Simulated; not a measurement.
**YTl: a single-point run**

Aim: a sound single-point run of YTl. The structure is shown as the input types it.

Program: an electronic-structure code. Level of theory: DFT, r2SCAN, all-electron LAPW, scalar-relativistic. These are calculated values, not measurements.

### Step 1. The starting structure

It takes space group Pm-3m (No. 221, cubic). The conventional cell has a = 7.088 Å, b = 7.088 Å, c = 7.088 Å, α = 90.00°, β = 90.00°, γ = 90.00°.

Structure file:

```
Y Tl
1.0
     7.08836    0.00000    0.00000
     0.00000    7.08836    0.00000
     0.00000    0.00000    7.08836
Y Tl
1 1
Direct
  0.50000 0.50000 0.50000
  0.00000 0.00000 0.00000
```

### Step 2. The run

input.yaml

```yaml
crystal:
  lattice:
    - [7.0883626, 0.0, 0.0]
    - [0.0, 7.0883626, 0.0]
    - [0.0, 0.0, 7.0883626]
  atoms:
    - { symbol: "Y", position: [0.5, 0.5, 0.5] }
    - { symbol: Tl, position: [0.0, 0.0, 0.0] }
kpoints:
  mp_grid: { grid: [11, 11, 11] }
  band_path:
    path:
      - [0.0, 0.0, 0.0]
      - [0.0, 0.5, 0.0]
      - [0.5, 0.5, 0.0]
      - [0.0, 0.0, 0.0]
      - [0.5, 0.5, 0.5]
      - [0.0, 0.5, 0.0]
      - [0.5, 0.5, 0.5]
      - [0.5, 0.5, 0.0]
    npoints: 5
scf:
  occupations: { method: fermi_dirac, width: 0.08 }
  max_iter: 100
hamiltonian:
  xc: r2scan
  pseudopotentials: { kind: all_electron, lapw: { basis_error: 0.00025 } }
output:
  forces: true
  stress: true
  eigenvalues: true
```

Command:

```console
dft run input.yaml --threads 1 --pin off --max-ram 2048MiB --backend cpu --events-out ev --progress --plain --runs-dir out
```

Q: Will this input give a usable result? If not, why, and what should change?

The run converged and reported no error. Convergence says nothing about whether the input makes sense.

A unit slip: numbers in bohr are taken as ångström. The shortest distance in the input is 6.14 Å, between atoms 1 (Y) and 2 (Tl).

What to do: convert the lengths to the unit that the input reads.

Of two timed runs behind this (inputs of 2 atoms), the shorter took 35 s of wall time and the longer 37 s, on one thread of Arm Neoverse V2. The hosts were shared, and the program was a development build.
